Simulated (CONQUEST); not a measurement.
The system is TlCl.

```
CELL_PARAMETERS angstrom
3.83400 0.00000 0.00000
0.00000 3.83400 0.00000
0.00000 0.00000 3.83400
ATOMIC_POSITIONS crystal
Tl 0.00000 0.00000 0.00000
Cl 0.50000 0.50000 0.50000
```

- Program: CONQUEST 1.3
- Task: single point
- Functional: PBE
- Potentials or basis: PseudoDojo NC PBE, DZ, grid cutoff 120 Ha
- k mesh: 7 × 7 × 7
- Occupations: fermi-dirac, width 0.05 eV
- Spin: no spin polarisation

On this cell: pressure 1.7 GPa; largest force zero by symmetry; band gap on the k mesh 2.62 eV, direct.

The same run follows on a disturbed copy (atoms moved at random, drawn with an rms of 0.05 Å):

```xyz
2
Lattice="3.8340 0.0000 0.0000 0.0000 3.8340 0.0000 0.0000 0.0000 3.8340" Properties=species:S:1:pos:R:3 pbc="T T T"
Tl    0.0562    0.0328    0.0386
Cl    1.9031    1.9440    1.9269
```

**Question.** What does the disturbed cell give?

**Answer.** The energy moves by +1.3 meV/atom; pressure 1.6 GPa; largest force 0.057 eV/Å; band gap on the k mesh 2.62 eV, indirect (least direct gap 2.63 eV).

Forces in eV/Å, atoms in the order of the input:
```
Tl  -0.050 -0.011 -0.024
Cl   0.045  0.012  0.024
```

Stress tensor (GPa, compression positive):
```
1.56 0.00 0.02
0.00 1.67 0.01
0.02 0.01 1.61
```

Caveats: the atomic basis is small; spin-orbit coupling is left out, which as a rule narrows the gap of such compounds by several tenths of an eV; an odd mesh through Γ misses points on the zone boundary, where band edges often lie; the basis of atomic orbitals isn't converged, which shifts pressures, moduli and gaps.

Cost: two timed runs behind this (PBE single point) took 13 s of wall time each, on one thread of Intel Xeon Platinum 8488C (Sapphire Rapids). Launch command: `OMP_NUM_THREADS=1 Conquest`. The hosts were shared with other jobs.
